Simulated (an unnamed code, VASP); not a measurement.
# One calculation of ScAl3, two programs

```
CELL_PARAMETERS angstrom
0.00000 4.10591 0.00000
0.00000 0.00000 4.10591
8.21182 0.00000 0.00000
ATOMIC_POSITIONS crystal
Sc 0.00000 0.00000 0.00000
Sc 0.00000 0.00000 0.50000
Al 0.00000 0.50000 0.25000
Al 0.00000 0.50000 0.75000
Al 0.50000 0.50000 0.50000
Al 0.50000 0.50000 0.00000
Al 0.50000 0.00000 0.25000
Al 0.50000 0.00000 0.75000
```

Alike in both runs: task single point; functional PBE; k mesh 6 × 6 × 4; occupations gaussian, width 0.2 eV; no spin polarisation.

|  | VASP | unnamed code |
| --- | --- | --- |
| version | VASP 6.6.1 | unnamed code |
| potentials or method | VASP PAW PBE potentials, release 64 (Sc_sv, Al) | scalar-relativistic, plane waves, PAW |
| plane-wave cutoff (eV) | 520 | 420 |
| valence electrons in the cell | 40 | 40 |

The unnamed code gave:

* gap on the k mesh at the Fermi level (eV): none
* pressure (GPa): -0.1

Question: What did VASP give for the same quantities?

Answer: gap on the k mesh at the Fermi level (eV): none; pressure (GPa): 0.0.

A gap of «none» marks a metal or a gap that the smearing closes. The functional is the same, so the differences come from potentials, cutoffs and numerics.

Caveats: the run breaks the cell's symmetry a little (VASP).

Run times:

|  | VASP | unnamed code |
| --- | --- | --- |
| wall time | not given | 19 s |
| run on | 1 core | 1 thread |
| processor | Intel Xeon Platinum 8488C (Sapphire Rapids) | Intel Xeon at 2.5 GHz (Skylake/Cascade Lake) |
| launch command | `mpirun -np 1 vasp_std > vasp.out` | `dft run input.yaml --threads 1 --pin off --max-ram 2560MiB --backend cpu --events-out ev --progress --plain --runs-dir out` |

Each time is that of a single run on a shared host, so it is rough. A run may also have computed things that aren't shown. The unnamed code was a development build. These times show the scale of the cost.
